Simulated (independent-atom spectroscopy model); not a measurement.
Simulated microprobe data: single-scattering Monte Carlo (8000 tracks, Dirac elastic cross sections, Joy-Luo stopping), k-ratios against notional pure-element standards, absorption on the way out, no fluorescence or Coster-Kronig feeding. H to Be give no line.

Q: At 5 keV and take-off angle 40° a compound of density 5.767 g/cm³ gives the k-ratios Pt Mα 0.628, Cl Kα 0.358. It holds only these elements. What is its simplest formula?

A: The composition follows by iterating the matrix correction: PtCl₂, with mass fractions Pt 73.3 %, Cl 26.7 %. The matrix corrections, mass fraction over k-ratio, are Pt 1.17, Cl 0.74; the escaping fractions of the generated X-rays are Pt 0.97, Cl 0.94.

Run: 0.84 s of CPU time on 1 thread of Intel(R) Xeon(R) Processor @ 2.60GHz (shared host), peak memory 0.87 GiB. The time includes the standards where they had not yet been cached.
